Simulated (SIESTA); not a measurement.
**CuPt in SIESTA: convergence with k mesh**

The system is CuPt.

```
Pt Cu
1.0
     1.36230    0.78652    4.24445
    -1.36230    0.78652    4.24445
     0.00000   -1.57305    4.24445
Pt Cu
1 1
Direct
  0.50287 0.50280 0.48886
  0.99536 0.98498 0.01210
```

The cell comes from a database or a generator and needn't be the stable form of this composition.

The cell isn't the ideal one: atoms moved at random, drawn with an rms of 0.05 Å.

- Program: SIESTA 5.4.2
- Task: single point
- Functional: LDA
- Potentials or basis: PseudoDojo 0.4 standard (LDA files)
- Basis: DZP (energy shift 0.002 Ry)
- Grid cutoff: 800 Ry
- Energy shift: 0.002 Ry
- k mesh: 3 × 3 × 3
- Occupations: fermi-dirac, width 0.05 eV
- Spin: no spin polarisation

These are the settings of the first run; the series varies k mesh, with any setting tied to it.

Hardware: 1 thread of Arm Neoverse V1, with other jobs on the host.

```
      k mesh  energy less the tightest run, at zero smearing (meV/atom)  pressure (GPa)  largest force (eV/Å)  SCF cycles  CPU time (s)  peak memory (GiB)
   3 × 3 × 3                                                     187.59           -3.64                 0.212          14           160               0.64
   4 × 4 × 4                                                     -36.37           -9.93                 0.180          13           160               0.64
   6 × 6 × 6                                                     -28.00           -8.33                 0.157          13           160               0.64
   8 × 8 × 8                                                      19.22           -7.75                 0.165          13           170               0.64
   9 × 9 × 9                                                      -6.29           -8.42                 0.167          13           180               0.64
11 × 11 × 11                                                       3.40           -7.97                 0.162          12           190               0.64
14 × 14 × 14                                                       0.00           -8.15                 0.164          13           240               0.64
```

Against the tightest run, the largest force stays within 0.005 eV/Å from 8 × 8 × 8 on. Not settled before the last step: the energy (to 1 meV/atom), the pressure (to 0.1 GPa). Meshes of other sizes hit other points, so gaps and Fermi surfaces needn't settle smoothly. The tightest run that finished is the yardstick and may itself not be fully converged.

Caveat, for the tightest run too: semicore shells carry a single zeta, which can move pressures by several GPa and volumes by a few percent; the basis of atomic orbitals isn't converged, which shifts pressures, moduli and gaps. The run has no spin-orbit coupling, so splittings on Pt are missing.
